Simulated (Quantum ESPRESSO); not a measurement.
# AlAs (F-43m) in Quantum ESPRESSO: convergence with k mesh

Aim: find how far k mesh must go before the results for AlAs settle, at PBE. This setting moves, with any that are tied to it; all else stays.

All numbers are computed with Quantum ESPRESSO 7.5; they aren't measurements. Logs are shortened: lines on timing, memory, paths and dates and some standing lists are left out, and cuts for length are marked.

## (1) Starting point

The structure is cubic, space group F-43m (No. 216). The conventional cell has a = 5.661 Å, b = 5.661 Å, c = 5.661 Å, α = 90.00°, β = 90.00°, γ = 90.00°. As (site symmetry -43m) has 4 Al at 2.45 Å as nearest neighbours. Al (site symmetry -43m) is surrounded by 4 As at 2.45 Å.

## (2) With k mesh 1 × 1 × 1

pw.in reads:

```
&CONTROL
  calculation = 'scf'
  prefix = 'pwscf'
  outdir = './tmp'
  pseudo_dir = './pseudo'
  tprnfor = .true.
  tstress = .true.
  disk_io = 'nowf'
/
&SYSTEM
  ibrav = 0
  nat = 2
  ntyp = 2
  ecutwfc = 45
  ecutrho = 360
  nbnd = 9
  occupations = 'smearing'
  smearing = 'fd'
  degauss = 0.00734986
/
&ELECTRONS
  conv_thr = 4d-10
  electron_maxstep = 120
  mixing_beta = 0.5
/
ATOMIC_SPECIES
As    74.9216 as_pbe_v1.uspp.F.UPF
Al    26.9815 al_pbe_v1.uspp.F.UPF
CELL_PARAMETERS angstrom
   0.0000000000    2.8304000000    2.8304000000
   2.8304000000    0.0000000000    2.8304000000
   2.8304000000    2.8304000000    0.0000000000
ATOMIC_POSITIONS crystal
As     0.7500000000    0.7500000000    0.7500000000
Al     0.0000000000    0.0000000000    0.0000000000
K_POINTS automatic
1 1 1 0 0 0
```

Potentials or basis: GBRV 1.5 PBE.

Run with:

```console
> OMP_NUM_THREADS=1 pw.x -in pw.in > pw.out
```

It took 4.8 s on 1 thread of Intel Xeon 6975P-C (Granite Rapids), shared host; peak memory 0.17 GiB.

What came out:

```yaml
Free_energy: -625.7788 eV
Pressure: 32.0 GPa
Band_gap_on_the_k_mesh: 1.97 eV, direct
```

## (3) With k mesh 2 × 2 × 2

pw.in, as its differences from that of step 2:

```diff
@@ -36,2 +36,2 @@
 K_POINTS automatic
-1 1 1 0 0 0
+2 2 2 0 0 0
```

Potentials or basis: GBRV 1.5 PBE.

Run with:

```console
> OMP_NUM_THREADS=1 pw.x -in pw.in > pw.out
```

Run time: 3.9 s. Hardware: 1 thread of Intel Xeon 6975P-C (Granite Rapids), shared host; peak memory 0.17 GiB.

What came out:

```
Free energy            : -638.1559 eV
Pressure               : 8.1 GPa
Band gap on the k mesh : 1.25 eV, indirect (least direct gap 2.00 eV)
```

## (4) With k mesh 4 × 4 × 4

pw.in, as its differences from that of step 3:

```diff
@@ -36,2 +36,2 @@
 K_POINTS automatic
-2 2 2 0 0 0
+4 4 4 0 0 0
```

Run with:

```console
> OMP_NUM_THREADS=1 pw.x -in pw.in > pw.out
```

It took 4.7 s on 1 thread of Intel Xeon 6975P-C (Granite Rapids), shared host; peak memory 0.17 GiB.

What came out:

```yaml
Free_energy: -640.0341 eV
Pressure: 3.1 GPa
Band_gap_on_the_k_mesh: 1.40 eV, indirect (least direct gap 2.03 eV)
```

## (5) With k mesh 5 × 5 × 5

pw.in, as its differences from that of step 4:

```diff
@@ -36,2 +36,2 @@
 K_POINTS automatic
-4 4 4 0 0 0
+5 5 5 0 0 0
```

Run with:

```console
> OMP_NUM_THREADS=1 pw.x -in pw.in > pw.out
```

Wall time 4.8 s (1 thread of Intel Xeon 6975P-C (Granite Rapids), shared host); peak memory 0.17 GiB.

Results:

* Free energy: -640.1159 eV
* Pressure: 2.9 GPa
* Band gap on the k mesh: 1.63 eV, indirect (least direct gap 2.03 eV)

## (6) With k mesh 6 × 6 × 6

pw.in, as its differences from that of step 5:

```diff
@@ -36,2 +36,2 @@
 K_POINTS automatic
-5 5 5 0 0 0
+6 6 6 0 0 0
```

Potentials or basis: GBRV 1.5 PBE.

Run with:

```console
> OMP_NUM_THREADS=1 pw.x -in pw.in > pw.out
```

It took 5.2 s on 1 thread of Intel Xeon 6975P-C (Granite Rapids), shared host; peak memory 0.17 GiB.

It converged, with:

* Free energy: -640.1401 eV
* Pressure: 2.8 GPa
* Band gap on the k mesh: 1.43 eV, indirect (least direct gap 2.03 eV)

## (7) With k mesh 7 × 7 × 7

pw.in, as its differences from that of step 6:

```diff
@@ -36,2 +36,2 @@
 K_POINTS automatic
-6 6 6 0 0 0
+7 7 7 0 0 0
```

Run with:

```console
> OMP_NUM_THREADS=1 pw.x -in pw.in > pw.out
```

Wall time 5.6 s (1 thread of Intel Xeon 6975P-C (Granite Rapids), shared host); peak memory 0.18 GiB.

Results (log left out):

- Free energy: -640.1480 eV
- Pressure: 2.8 GPa
- Band gap on the k mesh: 1.54 eV, indirect (least direct gap 2.03 eV)

## (8) With k mesh 8 × 8 × 8

pw.in, as its differences from that of step 7:

```diff
@@ -36,2 +36,2 @@
 K_POINTS automatic
-7 7 7 0 0 0
+8 8 8 0 0 0
```

Run with:

```console
> OMP_NUM_THREADS=1 pw.x -in pw.in > pw.out
```

Run time: 7.1 s. Hardware: 1 thread of Intel Xeon 6975P-C (Granite Rapids), shared host; peak memory 0.18 GiB.

Results (log left out):

```
Free energy            : -640.1508 eV
Pressure               : 2.8 GPa
Band gap on the k mesh : 1.43 eV, indirect (least direct gap 2.03 eV)
```

## (9) With k mesh 10 × 10 × 10

pw.in, as its differences from that of step 8:

```diff
@@ -36,2 +36,2 @@
 K_POINTS automatic
-8 8 8 0 0 0
+10 10 10 0 0 0
```

Potentials or basis: GBRV 1.5 PBE.

Run with:

```console
> OMP_NUM_THREADS=1 pw.x -in pw.in > pw.out
```

It took 9 s on 1 thread of Intel Xeon 6975P-C (Granite Rapids), shared host; peak memory 0.18 GiB.

Results (log left out):

```
Free energy            : -640.1522 eV
Pressure               : 2.8 GPa
Band gap on the k mesh : 1.43 eV, indirect (least direct gap 2.03 eV)
```

## (10) With k mesh 11 × 11 × 11

pw.in, as its differences from that of step 9:

```diff
@@ -36,2 +36,2 @@
 K_POINTS automatic
-10 10 10 0 0 0
+11 11 11 0 0 0
```

Potentials or basis: GBRV 1.5 PBE.

Run with:

```console
> OMP_NUM_THREADS=1 pw.x -in pw.in > pw.out
```

pw.out:

```text
This program is part of the open-source Quantum ESPRESSO suite
     for quantum simulation of materials; please cite
[... 9 lines left out ...]
     --------------------
     sticks:   dense  smooth     PW     G-vecs:    dense   smooth      PW
     Sum        1417     703    211                35341    12387    2109

     Using Slab Decomposition

     bravais-lattice index     =            0
     lattice parameter (alat)  =       7.5642  a.u.
     unit-cell volume          =     306.0343 (a.u.)^3
     number of atoms/cell      =            2
     number of atomic types    =            2
     number of electrons       =         8.00
     number of Kohn-Sham states=            9
     kinetic-energy cutoff     =      45.0000  Ry
     charge density cutoff     =     360.0000  Ry
     scf convergence threshold =      4.0E-10
     mixing beta               =       0.5000
     number of iterations used =            8  plain     mixing
     Exchange-correlation= SLA  PW   PBE  PBE
                           (   1   4   3   4   0   0   0)

     celldm(1)=   7.564177  celldm(2)=   0.000000  celldm(3)=   0.000000
     celldm(4)=   0.000000  celldm(5)=   0.000000  celldm(6)=   0.000000

     crystal axes: (cart. coord. in units of alat)
               a(1) = (   0.000000   0.707107   0.707107 )
               a(2) = (   0.707107   0.000000   0.707107 )
               a(3) = (   0.707107   0.707107   0.000000 )

     reciprocal axes: (cart. coord. in units 2 pi/alat)
               b(1) = ( -0.707107  0.707107  0.707107 )
               b(2) = (  0.707107 -0.707107  0.707107 )
               b(3) = (  0.707107  0.707107 -0.707107 )

     PseudoPot. # 1 for As read from file:
     as_pbe_v1.uspp.F.UPF
     Pseudo is Ultrasoft + core correction, Zval =  5.0
     Generated by new atomic code, or converted to UPF format
     Using radial grid of  875 points,  6 beta functions with:
[... 28 lines left out ...]
     site n.     atom                  positions (alat units)
         1        As     tau(   1) = (   1.0606602   1.0606602   1.0606602  )
         2        Al     tau(   2) = (   0.0000000   0.0000000   0.0000000  )

     number of k points=    56  Fermi-Dirac smearing, width (Ry)=  0.0073
                       cart. coord. in units 2pi/alat
        k(    1) = (   0.0000000   0.0000000   0.0000000), wk =   0.0015026
        k(    2) = (   0.0642824   0.0642824  -0.0642824), wk =   0.0120210
        k(    3) = (   0.1285649   0.1285649  -0.1285649), wk =   0.0120210
        k(    4) = (   0.1928473   0.1928473  -0.1928473), wk =   0.0120210
        k(    5) = (   0.2571297   0.2571297  -0.2571297), wk =   0.0120210
        k(    6) = (   0.3214122   0.3214122  -0.3214122), wk =   0.0120210
[... 48 lines left out ...]
        k(   55) = (  -0.0642824  -0.4499770   0.7071068), wk =   0.0360631
        k(   56) = (   0.0000000  -0.3856946   0.6428243), wk =   0.0360631

     Dense  grid:    35341 G-vectors     FFT dimensions: (  45,  45,  45)

     Smooth grid:    12387 G-vectors     FFT dimensions: (  36,  36,  36)

     Initial potential from superposition of free atoms

     starting charge       7.9973, renormalised to       8.0000
     Starting wfcs are    8 randomized atomic wfcs +    1 random wfcs

     Self-consistent Calculation

     iteration #  1     ecut=    45.00 Ry     beta= 0.50
     Davidson diagonalization with overlap
     ethr =  1.00E-02,  avg # of iterations =  6.2

     Threshold (ethr) on eigenvalues was too large:
     Diagonalizing with lowered threshold

     Davidson diagonalization with overlap
     ethr =  8.15E-04,  avg # of iterations =  1.0

     total energy              =     -47.04291729 Ry
     estimated scf accuracy    <       0.06567194 Ry
[... 43 lines left out ...]
     iteration #  8     ecut=    45.00 Ry     beta= 0.50
     Davidson diagonalization with overlap
     ethr =  7.64E-12,  avg # of iterations =  4.4

     End of self-consistent calculation

          k = 0.0000 0.0000 0.0000 (  1471 PWs)   bands (ev):

    -7.0106   4.8795   4.8795   4.8795   6.9134   9.1522   9.1522   9.1522
    13.7250
[... 273 lines left out ...]
    -5.0243  -0.2347   1.5712   2.2846   8.8316  10.2904  10.9429  11.3571
    15.0423

     the Fermi energy is     5.6560 ev

!    total energy              =     -47.05032861 Ry
     estimated scf accuracy    <          2.4E-11 Ry
     smearing contrib. (-TS)   =      -0.00000170 Ry
     internal energy E=F+TS    =     -47.05032691 Ry

     The total energy is F=E-TS. E is the sum of the following terms:
     one-electron contribution =       4.03986514 Ry
     hartree contribution      =       1.63189309 Ry
     xc contribution           =     -35.90079822 Ry
     ewald contribution        =     -16.82128693 Ry

     convergence has been achieved in   8 iterations

     Forces acting on atoms (cartesian axes, Ry/au):

     atom    1 type  1   force =    -0.00000000    0.00000000    0.00000000
     atom    2 type  2   force =     0.00000000   -0.00000000   -0.00000000

     Total force =     0.000000     Total SCF correction =     0.000000

     Computing stress (Cartesian axis) and pressure

          total   stress  (Ry/bohr**3)                   (kbar)     P=       28.12
   0.00019114  -0.00000000   0.00000000           28.12       -0.00        0.00
  -0.00000000   0.00019114  -0.00000000           -0.00       28.12       -0.00
   0.00000000  -0.00000000   0.00019114            0.00       -0.00       28.12

=------------------------------------------------------------------------------=
   JOB DONE.
=------------------------------------------------------------------------------=
```

It took 10 s on 1 thread of Intel Xeon 6975P-C (Granite Rapids), shared host; peak memory 0.18 GiB.

Results:

| Quantity | Value |
| --- | --- |
| Free energy | -640.1523 eV |
| Pressure | 2.8 GPa |
| Band gap on the k mesh | 1.47 eV, indirect (least direct gap 2.03 eV) |

## (11) Result

```
      k mesh  energy less the tightest run, at zero smearing (meV/atom)  pressure (GPa)  gap on the mesh (eV)  SCF cycles  CPU time (s)  peak memory (GiB)
   1 × 1 × 1                                                    7186.85           32.04                 1.968          11           4.8               0.17
   2 × 2 × 2                                                     998.71            8.12                 1.255           8           3.9               0.17
   4 × 4 × 4                                                      59.15            3.12                 1.405           8           4.7               0.17
   5 × 5 × 5                                                      18.20            2.89                 1.630           8           4.8               0.17
   6 × 6 × 6                                                       6.10            2.83                 1.426           7           5.2               0.17
   7 × 7 × 7                                                       2.16            2.81                 1.537           7           5.6               0.18
   8 × 8 × 8                                                       0.78            2.81                 1.429           8           7.1               0.18
10 × 10 × 10                                                       0.08            2.81                 1.430           8             9               0.18
11 × 11 × 11                                                       0.00            2.81                 1.475           8            10               0.18
```

Against the tightest run, the energy stays within 1 meV/atom from 8 × 8 × 8 on; the pressure stays within 0.1 GPa from 5 × 5 × 5 on. Not settled before the last step: the gap on the mesh (to 0.01 eV). Meshes of other sizes hit other points, so gaps and Fermi surfaces needn't settle smoothly. The tightest run that finished is the yardstick and may itself not be fully converged.

Caveats: an odd mesh through Γ misses points on the zone boundary, where band edges often lie.
